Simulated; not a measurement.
Relax this structure to zero stress and force, keeping its symmetry:

```xyz
2
Lattice="3.3180 0.0000 0.0000 0.0000 3.3180 0.0000 0.0000 0.0000 3.3180" Properties=species:S:1:pos:R:3 pbc="T T T"
Zr    1.6590    1.6590    1.6590
Ir    0.0000    0.0000    0.0000
```

Level of theory: DFT PBE, scalar-relativistic, plane waves, PAW.

Plane waves to 420 eV, a k mesh through Γ of 12×12×12 on the computed 2-atom cell and Gaussian smearing (0.10 eV); no spin polarisation.

What does it relax to?

The volume drops by 0.22 Å³/atom to 18.04 Å³/atom, and the energy falls by 1.6 meV/atom. Final structure:
```cif
data_structure
_symmetry_space_group_name_H-M 'Pm-3m'
_symmetry_Int_Tables_number 221
_cell_length_a 3.3045
_cell_length_b 3.3045
_cell_length_c 3.3045
_cell_angle_alpha 90.000
_cell_angle_beta 90.000
_cell_angle_gamma 90.000
_cell_volume 36.08
loop_
_atom_site_label
_atom_site_type_symbol
_atom_site_symmetry_multiplicity
_atom_site_Wyckoff_symbol
_atom_site_fract_x
_atom_site_fract_y
_atom_site_fract_z
_atom_site_occupancy
Zr1 Zr 1 b 0.50000 0.50000 0.50000 1
Ir1 Ir 1 a 0.00000 0.00000 0.00000 1
```

Spin–orbit coupling is left out, which can shift energies with elements as heavy as these.

Timing: a run of the PBE cell relaxation behind this (2 atoms in its input) needed 13 s (wall time) on one thread of Arm Neoverse V2. The command was `dft run input.yaml --threads 1 --pin off --max-ram 2560MiB --backend cpu --events-out ev --progress --plain --runs-dir out`. The host was shared, and the program was a development build.
